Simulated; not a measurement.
The system is MnAu.

```
Au Mn
1.0
     3.18872    0.00000    0.00000
     0.00000    3.18872    0.00000
     0.00000    0.00000    3.30986
Au Mn
1 1
Direct
  0.00000 0.00000 0.00000
  0.50000 0.50000 0.50000
```

The cell comes from a database or a generator and needn't be the stable form of this composition.

Base run:

| Item | Value |
| --- | --- |
| Program | unnamed code |
| Functional | LDA |
| Potentials or basis | all-electron LAPW, scalar-relativistic |
| Cutoff | 248 eV (chosen from the basis error) |
| Basis error allowed | 0.001 eV/atom |
| k mesh | 8 × 8 × 8 |
| Occupations | fermi-dirac, width 0.05 eV |
| Spin | collinear spin, ferromagnetic start |
| Starting moments | [0.0, 4.0] μB |

Its results: pressure -13.2 GPa; net moment 4.02 μB per cell; site moments Au +0.07; Mn +3.89 μB.

Task: The run is repeated on the same cell with these changes: functional from LDA to r2SCAN. What comes out?

Result: Pressure -1.7 GPa; net moment 4.34 μB per cell; site moments Au +0.04; Mn +4.28 μB.

Wall-clock times with 2 atoms in the input: LDA band structure, 2 min; r2SCAN band structure, 3 min. They ran on 2 threads of Intel Xeon at 2.5 GHz (Skylake/Cascade Lake). This isn't a like-for-like benchmark. The hosts were shared with other jobs. The program was a development build.
